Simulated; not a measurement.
ThSiO4, one structure, two calculations

Cell: a structure deposited in the COD whose atoms were relaxed with PBE, the cell held.

Space group I4_1/amd:1 (No. 141); a = 7.1420, c = 6.3270 Å.

```csv
site,Wyckoff,site symmetry,x,y,z
Th,4a,-4m2,0.0000,0.0000,0.0000
Si,4b,-4m2,0.0000,0.0000,0.5000
O,16h,.m.,0.0000,0.1775,0.3342
```

One atom of each set is listed; the run and its k-mesh use a cell of 12 atoms with edges of 5.96, 5.96, 5.96 Å.

First run. Method: Kohn–Sham DFT, PBE, plane waves and PAW, scalar-relativistic, 420 eV cutoff, Γ-centred 5×5×5 k-points, Fermi–Dirac smearing 0.02 eV.

```csv
site,V_zz (10²¹ V/m²),η
Th,-9.90,0.00
Si,-1.76,0.00
O,5.10,0.21
```

Second run. The same atoms and settings, except that the cutoff is 300 eV.

Q: Given the first result, estimate the second.

A: 

```
site    V_zz     η  change of V_zz
  Th  -10.25  0.00           -0.35
  Si   -1.79  0.00           -0.03
   O    4.87  0.20           -0.23
```

The largest change of V_zz is on Th, from -9.90 to -10.25. In per cent, |V_zz| changes by +4 on Th, +2 on Si, -4 on O (all sites that start above 0.5).

Spin–orbit coupling is left out, which shifts gradients on Th by tens of per cent. The database entry as given showed forces above 3 eV/Å or a pressure above 30 GPa, though relaxing it moves no atom far.

Of two timed runs behind this (inputs of 12 atoms), the shorter needed 19 s of wall time and the longer 70 s, on one thread of AMD EPYC 7R43 (Zen 3). Launch command: `dft run input.yaml --threads 1 --pin off --max-ram 3072MiB --backend cpu --events-out ev --progress --plain --runs-dir out`. The hosts were shared, so the times are rough. The program was a development build.
